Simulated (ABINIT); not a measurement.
Runs of ABINIT 10.8.3 (patched build) on ZrS. The structure is cubic, space group Fm-3m (No. 225). The conventional cell has a = 5.250 Å, b = 5.250 Å, c = 5.250 Å, α = 90.00°, β = 90.00°, γ = 90.00°. Zr (site symmetry m-3m) has 6 S at 2.62 Å as nearest neighbours. Around S (site symmetry m-3m) lie 6 Zr at 2.62 Å. 

| task | level | potentials or basis | spin | k mesh | cutoff (eV) | fine-grid cutoff | mesh quality | gap on the mesh (eV) | pressure (GPa) |
| --- | --- | --- | --- | --- | --- | --- | --- | --- | --- |
| single point | LDA | JTH PAW LDA v2.0 | off | 5 × 5 × 5 | 544 | 1088.46 eV | coarse | none | -9.8 |
| band structure | LDA | JTH PAW LDA v2.0 | off | 9 × 9 × 9 | 544 | 1088.46 eV | not flagged | none | -9.3 |
| band structure | revPBE | JTH PAW PBE v2.0 | SOC, no magnetisation | 9 × 9 × 9 | 544 | 1088.46 eV | not flagged | none | (a) |
| single point | r2SCAN | JTH PAW PBE v2.0 | off | 5 × 5 × 5 | 653 | 1251.72 eV | coarse | none | -2.6 |
| band structure | SCAN | JTH PAW PBE v2.0 | off | 9 × 9 × 9 | 653 | 1251.72 eV | not flagged | none | (b) |

Alike in all rows: cell as given; smearing fermi-dirac 0.05 eV.

Fill in the values left out.

(a) -0.2; (b) -2.9.

Caveats: some runs use coarse meshes; the PAW data sets were made with another functional, which shifts forces and pressure a little (some runs).

A k mesh can miss the band edges, and rows without SOC leave out spin-orbit coupling on Zr.

A gap of «none» marks a metal or a gap under the smearing width.

Runs at the PBE level aren't shown here.

Wall-clock times with 2 atoms in the input: LDA single point, 5.2 s; r2SCAN single point, 28 s; LDA band structure, 40 s; SCAN band structure, 3.3 min; revPBE band structure with spin-orbit coupling, 3.5 min. They ran on one thread of Arm Neoverse V1. Launch command: `abinit run.abi > log 2>&1`. The times give a sense of scale, and aren't a controlled comparison. The hosts were shared with other jobs.
